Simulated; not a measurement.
# Field gradients along an isostructural series (I4_1/amd)

Method: Kohn–Sham DFT, PBE, plane waves and PAW, scalar-relativistic, 420 eV cutoff. The cells come from the COD, with the atoms relaxed (PBE, cell held). Calculated pressures reach 3 GPa in size in them. Spin–orbit coupling is left out, which moves gradients at and beside heavy atoms (Bi, Lu) by some per cent and at some sites by far more. All compounds take space group I4_1/amd with the same Wyckoff sites and nearly the same cell shape, and differ in the element M (Lu, Y, Bi). Sites are named by their Wyckoff letter. V_zz in 10²¹ V/m².

| M | compound | source | cell edges (Å) | first shell of O on h | O on h: V_zz (η) | V on b: V_zz (η) | M on a: V_zz (η) |
| --- | --- | --- | --- | --- | --- | --- | --- |
| Lu | LuVO4 | COD, relaxed | 7.040, 6.280 | 1 V at 1.72 Å; also 2 Lu at 2.25–2.43 Å | ? | ? | ? |
| Y | YVO4 | COD, relaxed | 7.120, 6.289 | 1 V at 1.71 Å; also 2 Y at 2.29–2.44 Å | 1.78 (0.99) | -3.84 (0.00) | 4.75 (0.00) |
| Bi | VBiO4 | COD, relaxed | 7.303, 6.584 | 1 V at 1.73 Å; also 2 Bi at 2.39–2.56 Å | -3.45 (0.59) | -3.16 (0.00) | 13.85 (0.00) |

(1) Estimate the values withheld for LuVO4.

Answers

(1) O on h: -2.02 (0.89); V on b: -3.42 (0.00); Lu on a: 14.36 (0.00). Where η is near 1 the sign of V_zz means little.

Run times: 3 timed runs behind this (inputs of 12 atoms) took 25 to 34 s of wall time each, on one thread of various Arm Neoverse and Intel Xeon processors. Launch command: `dft run input.yaml --threads 1 --pin off --max-ram 2560MiB --backend cpu --events-out ev --progress --plain --runs-dir out`. The hosts were shared, and the program was a development build.
